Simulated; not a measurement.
These are results of DFT PBE, scalar-relativistic, plane waves, PAW, not measurements. Settings: cutoff 420 eV, Γ-centred meshes spaced at most about 0.3 Å⁻¹, and about 0.25 Å⁻¹ or finer for metals (2π included), Gaussian smearing. Spin is collinear in cells that carry moments; the others ran without spin or lost their moments.

These are static total energies at zero pressure.

Task: Order these relaxed structures of FeSi by energy, lowest first, with the energy over the lowest of them.
A.
(no moments)
```xyz
2
Lattice="2.7591 0.0000 0.0000 0.0000 2.7591 0.0000 0.0000 0.0000 2.7591" Properties=species:S:1:pos:R:3 pbc="T T T"
Fe    0.0000    0.0000    0.0000
Si    1.3796    1.3796    1.3796
```

B.
(parallel moments up to 1.9 μB)
```xyz
4
Lattice="0.0000 2.8677 2.8677 2.8677 0.0000 2.8677 2.8677 2.8677 0.0000" Properties=species:S:1:pos:R:3 pbc="T T T"
Si    1.4338    1.4338    1.4338
Si    0.0000    0.0000    0.0000
Fe    4.3015    4.3015    4.3015
Fe    2.8677    2.8677    2.8677
```

Result: A (0 meV/atom), B (541 meV/atom). Forms: A caesium chloride type, Pm-3m; B NaTl (B32) type, Fd-3m. Counting Si atoms around Fe (those within 1.25 times the shortest such distance or 1.15 times the sum of covalent radii, 1.27 where that leaves under three; a plus sign parts nearer from farther groups): A has Fe 8; B has Fe 4+6. B holds Si–Si bonds in all directions (shortest 2.48 Å); in A the shortest Si–Si distance is 2.76 Å, near bonding range too. Both come from invented guesses. The lowest form computed isn't among them: it has the FeSi (B20) type, space group P2_13 (No. 198), 11.0 Å³/atom, is reached from a measured cell (COD) and lies 27 meV/atom below the best shown.

A magnetic state wasn't ruled out in cells without spin, among them Pm-3m. The magnetic state reached may not be the lowest. Cells relaxed within their symmetry can be saddle points. Some structure types and database cells were kept out of the candidates from the start, so a known form may be missing.
